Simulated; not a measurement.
A sound run on InRh (Pm-3m), field of 200 T on the spins (DFT, LDA, all-electron LAPW, scalar-relativistic):

```yaml
crystal:
  lattice:
    - [3.196, 0.0, 0.0]
    - [0.0, 3.196, 0.0]
    - [0.0, 0.0, 3.196]
  atoms:
    - { symbol: In, position: [0.5, 0.5, 0.5] }
    - { symbol: Rh, position: [0.0, 0.0, 0.0], spin: 0.05 }
magnetization:
  spin_polarized: true
  magnetic_field: 200
kpoints:
  mp_grid: { grid: [10, 10, 10] }
scf:
  occupations: { method: fermi_dirac, width: 0.05 }
  convergence: { dr2_threshold: 1.0e-10 }
  lower_state_search: "off"
hamiltonian:
  xc: lda
  pseudopotentials: { kind: all_electron, lapw: { basis_error: 0.0005 } }
output:
  forces: true
  stress: true
  eigenvalues: false
```

It converged in 17 iterations. Site moments (μB): In1 0.00, Rh2 0.03. Cell moment 0.03 μB. Pressure -5.72 GPa.

The input is then changed, output keys apart:

```diff
-  lower_state_search: "off"
+  lower_state_search: light
```

What does the program do with it?

The run converged. Free energy -289969.5182 eV against -289969.5182 eV, cell moment 0.03 μB, pressure -5.72 GPa. The change did no harm here: the energy is that of the sound run to 1 meV per atom.
```
settings of this run that can trade accuracy for cost: output.eigenvalues: false. Do not mix this run's numbers with those of runs without the same settings; the input reference describes each key
LAPW: plane waves up to 8.605 Å⁻¹, error target 5.0e-4 eV per atom; small_component_spin mean_spin; Rh in spheres of 1.376 Å, 27 of its electrons in bands, Dirac shells []; In in spheres of 1.392 Å, 21 of its electrons in bands, Dirac shells [] (how accurate: hamiltonian.pseudopotentials.lapw.basis_error, Limitations)
Engine: dft
Pseudopotentials: kind: all_electron
Pseudopotential: In, LAPW, valence charge 21, lapw/all_electron/scalar/gaussian/In, Koelling and Harmon's equation, gaussian nucleus
Pseudopotential: Rh, LAPW, valence charge 27, lapw/all_electron/scalar/gaussian/Rh, Koelling and Harmon's equation, gaussian nucleus
Functional definition: SPW92
  exchange = slater_x
  correlation = pw_c
Crystal: 2 atoms, lattice volume = 32.645 Å³
Basis set: ecut = 282.0996940294288 eV, 365 PW (Γ), exchange–correlation at level 2
Bands: 29, of which v1, the nominal top of the filled ones, is band 24 counted from 1 (23 counted from 0)
Symmetry: 48 space group operations
Space group: Pm-3m (ITA 221), of the structure as read, at distance tolerance 3.2e-5 Å
Magnetic group: BNS 221.92 (UNI 1594), of the structure as read, at distance tolerance 3.2e-5 Å
k-points: 56 of 1000
Non-local potential: In, projectors of the file, none
Non-local potential: Rh, projectors of the file, none
Initial density: superposition of atomic densities (chi_scale 0.1, normalization cell)
Starting moments: Σ|m| = 0.05 μB on 1 of 2 sites
Magnetic field: 200 T along the axis of the moments, on the spin alone (11.5768 meV per μB along it)
Initial wavefunctions: plane waves of lowest kinetic energy (no species holds an atomic orbital)
[...]
--- Per-component energies (eV) ---
  E_band       = -3225.628690
  E_kinetic    = 303243.527296
  E_xc         = -7868.496693
  E_zeeman     = -0.000375  (= −μ_B·B·M)
  E_electrostatic = -585344.536447  (all electrons and nuclei)
  E_smearing   = -0.011952  (= −TS)
  E_closure    = 0.000000  (closes the sum)
  E_atoms      = -289956.722032  (free atoms, spherical and without spin; not in F)
  Σ components = -289969.518172   (vs F -289969.518172, Δ=0.00e0)
  Basis errors (estimates in eV, not in F): energy 1.4e-4 per atom: plane waves 1.1e-4 (5.9e-5 summed), levels above the bands 4.2e-52, relativity 4.3e-9, radial functions 2.2e-5, core shells 1.6e-7; eigenvalues (radial functions only) 9.4e-7; not estimated: angular momenta, meshes, grids; target (lapw.basis_error) 5.0e-4; muffin-tin radii Rh 1.376 Å, In 1.392 Å
--- Forces (eV/Å), atoms counted from 1 ---
  atom   1  In    -0.00000000     0.00000000    -0.00000000
  atom   2  Rh    -0.00000000     0.00000000     0.00000000
  max |Σ_I F_I| component: 9.60e-30 eV/Å
--- Stress (GPa, compression-positive) ---
       -5.724512       0.000000      -0.000000
        0.000000      -5.724512       0.000000
       -0.000000       0.000000      -5.724512
  P = ⅓ Tr σ = -5.7245 GPa (-57.245 kbar)
settings of this run that can trade accuracy for cost: output.eigenvalues: false. Do not mix this run's numbers with those of runs without the same settings; the input reference describes each key
```

Of two timed runs behind this (inputs of 2 atoms), the shorter needed 46 s of wall time and the longer 55 s, on one thread of Arm Neoverse V1. Launch command: `dft run input.yaml --threads 1 --pin off --max-ram 3072MiB --backend cpu --events-out ev --progress --plain --runs-dir out`. The hosts were shared, so the times are rough. The program was a development build.
